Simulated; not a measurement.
# GeP (I4mm): response to moved atoms and strain

How does GeP (I4mm) push back when it is distorted? Each run changes the relaxed cell in one way.

Computed with an electronic-structure code (DFT PBEsol, scalar-relativistic, plane waves, PAW, unless a step's input says otherwise).

## (1) Starting point

The structure is tetragonal, space group I4mm (No. 107). The conventional cell has a = 3.526 Å, b = 3.526 Å, c = 5.612 Å, α = 90.00°, β = 90.00°, γ = 90.00°. Ge (site symmetry 4mm) has 5 P at 2.38 to 2.53 Å as nearest neighbours. P (site symmetry 4mm) has 5 Ge at 2.38 to 2.53 Å as nearest neighbours.

As a file:

```
CELL_PARAMETERS angstrom
-1.76277 1.76277 2.80607
1.76277 -1.76277 2.80607
1.76277 1.76277 -2.80607
ATOMIC_POSITIONS crystal
Ge 0.00106 0.00106 0.00000
P 0.42594 0.42594 0.00000
```

This cell comes from an earlier session at PBEsol: 17.439 Å³/atom at 0.01 GPa, on a 12×12×12 mesh.

The changes: atom 1 (Ge) moved 0.2 Å along z; strain e4 = +0.01, atoms carried along.

## (2) Atom 1 (Ge) moved 0.2 Å along z

Input file input.yaml:

```yaml
crystal:
  lattice:
    - [-1.7627698438, 1.7627698438, 2.8060703044]
    - [1.7627698438, -1.7627698438, 2.8060703044]
    - [1.7627698438, 1.7627698438, -2.8060703044]
  atoms:
    - { symbol: Ge, position: [0.0366972518, 0.0366972518, 0.0] }
    - { symbol: P, position: [0.4259397741, 0.4259397741, 0.0] }
basis:
  ecutwfc: 420
  ecutrho_ratio: 4
kpoints:
  mp_grid: { grid: [12, 12, 12] }
hamiltonian:
  xc: pbesol
scf:
  occupations: { method: gaussian, width: 0.05 }
output:
  forces: true
  stress: true
  eigenvalues: true
```

Standard output, shortened:

```text
Warning: RAYON_NUM_THREADS=4 ignored (pool sized by the plan → 4); use --threads N
[...]
Pseudopotentials: kind: paw
Pseudopotential: Ge, paw, valence charge 14, recommended cutoff 420 eV (normal), Ge.paw
Pseudopotential: P, paw, valence charge 5, recommended cutoff 420 eV (normal), P.paw
Functional definition: PBEsol
[...]
Crystal: 2 atoms, lattice volume = 34.878 Å³
Basis set: ecut = 420 eV, 673 PW (Γ), exchange–correlation on 54×54×54 points (8 copies of the dense FFT grid, shifted against one another)
Bands: 14, of which v1, the nominal top of the filled ones, is band 10 counted from 1 (9 counted from 0)
Symmetry: 8 space group operations
Space group: I4mm (ITA 107), of the structure as read, at distance tolerance 3.3e-5 Å
k-points: 163 of 1728 (time reversal used)
[...]
SCF iter   1: F=—  HF=-4993.368340 eV  |F-HF|=—  |Δ(HF+E_count)|=         —  Δρ=3.62e-3  dr2=6.28e-3  ethr=1.77e-3  ⟨swp⟩=6.2  Hψ=14336  notcnv=0
[...]
SCF iter   6: F=-4993.365398 eV  HF=-4993.365398 eV  |F-HF|=1.82e-9  |Δ(HF+E_count)|=   1.00e-7  Δρ=5.01e-6  dr2=3.82e-9  ethr=5.26e-10  ⟨swp⟩=7.5  Hψ=10383  notcnv=0
[...]
SCF converged after 6 iterations
Free energy (F): -4993.365398 eV
[...]
E sigma→0 (E₀):  -4993.365117 eV
Entropy (-TS):   -0.000561 eV (-0.280 meV/atom)
Fermi energy:    10.267772 eV
[...]
--- Forces (eV/Å), atoms counted from 1 ---
  atom   1  Ge    -0.00000000     0.00000000    -2.43850669
  atom   2  P      0.00000000     0.00000000     2.43851806
[...]
--- Stress (GPa, compression-positive) ---
       -1.845548       0.000000      -0.000000
        0.000000      -1.845548      -0.000000
       -0.000000       0.000000      16.836374
  P = ⅓ Tr σ = 4.3818 GPa (43.818 kbar)
--- Band table (eV; the first three rows and the last of 163) ---
  k-point 0: bands = ["-14.6153", "-14.5916", "-14.5881", "-14.5731", "-14.5731", "-4.5320", "8.3661", "9.1726", "9.1845", "9.1845", "13.7606", "13.7606", "14.4438", "15.6956"]
[...]
```

It took 3.4 s on 4 threads of an Arm CPU, shared host; peak memory 0.4 GiB.

Result: volume 17.439 Å³/atom, pressure 4.38 GPa, metallic.

Forces on the atoms, as numbers:

```csv
atom,x (eV/Å),y (eV/Å),z (eV/Å)
Ge1,0.000,0.000,-2.439
P2,0.000,0.000,2.439
```

## (3) Strain e4 = +0.01, atoms carried along

Input file input.yaml:

```yaml
crystal:
  lattice:
    - [-1.7627698438, 1.7768001953, 2.8148841536]
    - [1.7627698438, -1.7487394923, 2.7972564552]
    - [1.7627698438, 1.7487394923, -2.7972564552]
  atoms:
    - { symbol: Ge, position: [0.0010602259, 0.0010602259, 0.0] }
    - { symbol: P, position: [0.4259397741, 0.4259397741, 0.0] }
basis:
  ecutwfc: 420
  ecutrho_ratio: 4
kpoints:
  mp_grid: { grid: [12, 12, 12] }
hamiltonian:
  xc: pbesol
scf:
  occupations: { method: gaussian, width: 0.05 }
output:
  forces: true
  stress: true
  eigenvalues: true
```

Standard output, shortened:

```text
Warning: RAYON_NUM_THREADS=4 ignored (pool sized by the plan → 4); use --threads N
[...]
[... 4 set-up lines as earlier in the session ...]
[...]
Crystal: 2 atoms, lattice volume = 34.877 Å³
Basis set: ecut = 420 eV, 683 PW (Γ), exchange–correlation on 54×54×54 points (8 copies of the dense FFT grid, shifted against one another)
Bands: 14, of which v1, the nominal top of the filled ones, is band 10 counted from 1 (9 counted from 0)
Symmetry: 2 space group operations
Space group: Cm (ITA 8), of the structure as read, at distance tolerance 3.3e-5 Å
k-points: 476 of 1728 (time reversal used)
[...]
SCF iter   1: F=—  HF=-4993.579532 eV  |F-HF|=—  |Δ(HF+E_count)|=         —  Δρ=3.40e-3  dr2=5.62e-3  ethr=1.77e-3  ⟨swp⟩=6.1  Hψ=41617  notcnv=0
[...]
SCF iter   7: F=-4993.576892 eV  HF=-4993.576892 eV  |F-HF|=3.55e-9  |Δ(HF+E_count)|=   8.00e-8  Δρ=3.35e-6  dr2=2.54e-9  ethr=2.45e-10  ⟨swp⟩=4.0  Hψ=19992  notcnv=0
[...]
SCF converged after 7 iterations
Free energy (F): -4993.576892 eV
[...]
E sigma→0 (E₀):  -4993.576531 eV
Entropy (-TS):   -0.000723 eV (-0.362 meV/atom)
Fermi energy:    10.224714 eV
[...]
--- Forces (eV/Å), atoms counted from 1 ---
  atom   1  Ge     0.00000000     0.02413787     0.00346921
  atom   2  P     -0.00000000    -0.02413781    -0.00347078
[...]
--- Stress (GPa, compression-positive) ---
        0.014212       0.000000       0.000000
        0.000000      -0.001222      -0.284472
        0.000000      -0.284472       0.006086
  P = ⅓ Tr σ = 0.0064 GPa (0.064 kbar)
--- Band table (eV; the first three rows and the last of 476) ---
  k-point 0: bands = ["-14.5831", "-14.5778", "-14.5762", "-14.5616", "-14.5615", "-4.3899", "8.8175", "8.8267", "9.0181", "9.3305", "13.9583", "14.8603", "14.8677", "15.4685"]
[...]
```

Run time: 10 s. Hardware: 4 threads of an Arm CPU, shared host; peak memory 0.55 GiB.

This gives: volume 17.438 Å³/atom, pressure 0.01 GPa, a metal on this mesh.

Forces on the atoms, as numbers:

```csv
atom,x (eV/Å),y (eV/Å),z (eV/Å)
Ge1,0.000,0.024,0.003
P2,0.000,-0.024,-0.003
```

## (4) Results

| change | change of free energy (meV/atom) | largest force (eV/Å) | largest change of stress (GPa) |
| --- | --- | --- | --- |
| atom 1 (Ge) moved 0.2 Å along z | 105.90 | 2.439 | 16.84 |
| strain e4 = +0.01, atoms carried along | 0.15 | 0.024 | 0.28 |

Moving atom 1 by 0.20 Å meets a restoring force of 2.441 eV/Å along the move, a force constant of about 12.2 eV/Å². The strain e4 = +0.01 changes that stress component by -0.28 GPa (compression positive), a ratio of 28 GPa; that is a secant over a finite strain with the atoms carried along, not the elastic constant. No change lowers the energy by more than 0.5 meV/atom; other distortions weren't tried.
